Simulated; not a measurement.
CsO, DFT, PBE, PAW with the program's default frozen-core files, scalar-relativistic, run on 1 thread of Arm Neoverse V1 on a shared host.

The cell is COD entry 9008991, as deposited and not checked against the literature; nothing was relaxed.

Command: `dft run input.yaml --threads 1 --pin off --max-ram 4096MiB --backend cpu --events-out ev --progress --plain --runs-dir out`

```yaml
crystal:
  lattice:
    - [-2.161, 3.215, 3.7585]
    - [2.161, -3.215, 3.7585]
    - [2.161, 3.215, -3.7585]
  atoms:
    - { symbol: Cs, position: [0.25, 0.25, 0.0] }
    - { symbol: Cs, position: [0.75, 0.75, 0.0] }
    - { symbol: O, position: [0.62, 0.0, 0.62] }
    - { symbol: O, position: [0.38, 0.0, 0.38] }
kpoints:
  mp_grid: { grid: [8, 8, 8] }
  band_path:
    path:
      - [0.0, 0.0, 0.0]
      - [0.5, 0.5, -0.5]
      - [0.3326457325, 0.6673542675, -0.3326457325]
      - [-0.3326457325, 0.3326457325, 0.3326457325]
      - [0.0, 0.0, 0.0]
      - [0.4329249117, -0.4329249117, 0.4329249117]
      - [0.5670750883, 0.4329249117, -0.4329249117]
      - [0.5, 0.5, -0.5]
      - [0.0, 0.0, 0.0]
    npoints: 14
scf:
  occupations: { method: fermi_dirac, width: 0.01 }
hamiltonian:
  xc: pbe
  pseudopotentials: { kind: paw }
output:
  forces: true
  stress: true
  eigenvalues: true
  efg: { contact_densities: true }
  populations: true
  bader: true
  dos: { projected: true, de: 0.2, e_range: [-14, 8] }
  write_density: true
  write_potential: true
  elf: true
  volumetric_format: npy
```

Task: How large is the problem that the program sets up?

Result: 95 irreducible k-points, 2017 plane waves at Γ, 19 bands.

Task: Estimate the wall time and the peak memory.

Result: 48 s of wall time for 7 SCF iterations, with a peak of 0.51 GiB. Times on shared machines scatter by tens of per cent.

Task: And the same cell and mesh by all-electron LAPW, asked for forces, stress, eigenvalues, fatbands, populations, dos and the same band path, on the same hardware?

Result: 13 min, peak memory 2.1 GiB.

Task: And the same cell and mesh by crystal-made all-electron datasets, asked for forces, stress, eigenvalues, efg and the same band path, on the same hardware?

Result: 110 s, peak memory 1.6 GiB.
